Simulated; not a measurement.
SnSeS, space group P3m1, the levels without and with spin-orbit coupling

Run with an electronic-structure code, Python API.

The script, `snses.py`:
```python
'''Levels of SnSeS without and with spin-orbit coupling.'''

import dft as az
from pymatgen.core import Lattice, Structure
from pymatgen.io.ase import AseAtomsAdaptor


def main() -> None:
    pmg_structure = Structure(
        Lattice([(3.760203, 0.0, 0.0), (-1.880101, 3.256431, 0.0), (0.0, 0.0, 6.364025)]),
        ['Sn', 'Se', 'S'],
        [
            (1 / 3, 2 / 3, 0.007646),
            (0.0, 0.0, 0.75771),
            (2 / 3, 1 / 3, 0.234645),
        ],
    )
    crystal = az.Crystal.from_ase(AseAtomsAdaptor.get_atoms(pmg_structure))

    job = (
        crystal.calculation()
        .functional('pbesol')
        .kpoints(6, 6, 4)
        .occupations(az.OccupationsMethod.FIXED)
        .band_table()
    )
    for label, variant in (('scalar-relativistic', job), ('spin-orbit', job.spin(soc=True))):
        data = variant.run(threads=1).report
        zero = data['band_edges_ev'][0] if data.get('band_edges_ev') else data['fermi_energy_ev']
        near = [round(e - zero, 3) for e in data['eigenvalues_ev'][0] if abs(e - zero) < 3]
        print(label)
        print('  band edges (eV):', [round(e, 3) for e in data.get('band_edges_ev') or []] or 'none reported')
        print('  levels at k =', data['kpoints_frac'][0], 'within 3 eV of the zero:', near)


if __name__ == '__main__':
    main()
```

Running `python snses.py` prints:
```text
DeckWarning: basis.ecutwfc = 420 eV, auto-derived from the records' recommended cutoffs: set by Sn (normal level)
scalar-relativistic
  band edges (eV): [6.34, 7.266]
  levels at k = [0.0, 0.0, 0.0] within 3 eV of the zero: [-0.932, -0.932, -0.313, -0.046, -0.046, 1.269]
spin-orbit
  band edges (eV): [6.477, 7.272]
  levels at k = [0.0, 0.0, 0.0] within 3 eV of the zero: [-1.149, -1.149, -1.012, -1.012, -0.534, -0.534, -0.242, -0.242, -0.041, -0.041, 1.142, 1.142]
```
(Warnings from the package without file and line, repeats left out.)

Caveats:
- The computed bands are complete only to about 4.7 eV above the Fermi level.
- This cell is a computed structure, which may not be the phase found in nature.
- Levels are Kohn-Sham eigenvalues on this mesh.
- With spin-orbit coupling each level holds one electron and, with inversion or at time-reversal points, comes in pairs; a window in energy can cut a split set.
- Finished in 13 s on 1 thread of Intel(R) Xeon(R) 6975P-C (Granite Rapids) (shared host), peak memory 0.75 GiB.
